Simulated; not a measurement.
**Cu₂O: the gap under strain, fitted and tested**

Plane-wave DFT, PBE, scalar-relativistic PAW potentials, cutoff 420 eV, no spin-orbit coupling; no spin polarisation. Cu₂O in space group Pn-3m. Strain along c alone; the other axes held, atoms relaxed (conventional cell); Kohn–Sham gaps sought over the whole zone.

```tsv
strain (%)	space group	gap (eV)
-3.0	P4_2/nnm	0.493
-2.0	P4_2/nnm	0.487
-1.0	P4_2/nnm	0.481
+0.0	Pn-3m	0.476
+1.0	P4_2/nnm	0.447
+2.0	P4_2/nnm	0.418
+3.0	P4_2/nnm	?
```

Question: Fit the given gaps and predict the missing one.

Answer: Next to zero the slopes are -5 meV per % on the compressed side and -29 on the stretched side. The slope drops at zero, where the strain lowers the symmetry and can split a degenerate edge, with another member setting the gap on each side, so only the side of the missing row is fitted, by a line: E_g = 0.476 -0.0290 ε eV (ε in %; scatter 0 meV). At +3.0 % this gives 0.389 eV; the run gave 0.390 eV, 1 meV away. The fit holds.

Cost: about 1.8 core-minutes for the runs cited, on Intel Xeon Platinum 8259CL (Skylake/Cascade Lake) (shared hosts).